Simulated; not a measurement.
**LiPt: one input, then a changed one**

The cell is COD entry 1523302, as deposited and not checked against the literature; nothing was relaxed.

First run: DFT, PBE, PAW with the program's default frozen-core files, fully relativistic files with spin-orbit coupling.

Command: `dft run input.yaml --threads 1 --pin off --max-ram 2048MiB --backend cpu --events-out ev --progress --plain --runs-dir out` The run took 55 s on 1 thread of Arm Neoverse V1 (shared host), peak memory 0.65 GiB.

```yaml
crystal:
  lattice:
    - [2.7280011685, 0.0, 0.0]
    - [-1.3640005842, 2.3625183135, 0.0]
    - [0.0, 0.0, 4.226]
  atoms:
    - { symbol: Li, position: [0.0, 0.0, 0.5] }
    - { symbol: Pt, position: [0.6666666667, 0.3333333333, 0.0] }
kpoints:
  mp_grid: { grid: [17, 17, 10] }
  band_path:
    path:
      - [0.0, 0.0, 0.0]
      - [0.5, 0.0, 0.0]
      - [0.3333333333, 0.3333333333, 0.0]
      - [0.0, 0.0, 0.0]
      - [0.0, 0.0, 0.5]
      - [0.5, 0.0, 0.5]
      - [0.3333333333, 0.3333333333, 0.5]
      - [0.0, 0.0, 0.5]
      - [0.5, 0.0, 0.5]
    npoints: 5
scf:
  occupations: { method: fermi_dirac, width: 0.03 }
hamiltonian:
  xc: pbe
  pseudopotentials: { kind: paw_fr }
output:
  forces: true
  stress: true
  eigenvalues: true
  efg: { contact_densities: true }
  write_density: true
  write_potential: true
  elf: true
  volumetric_format: npy
magnetization:
  noncollinear: true
  spin_orbit: true
```

Result: converged; pressure 2.72 GPa; 8 SCF iterations.

Spin polarisation is left out, and whether a magnetic state lies lower isn't shown here.

The input is then changed:

```diff
@@ -38,3 +38,5 @@
   noncollinear: true
   spin_orbit: true
+basis:
+  ecutwfc: "40.4 Ry"
```

(1) What does the second run give?

Results:

(1) It converged; energy at zero smearing -1.1 meV/atom from the first run; pressure 2.71 GPa; 8 SCF iterations.
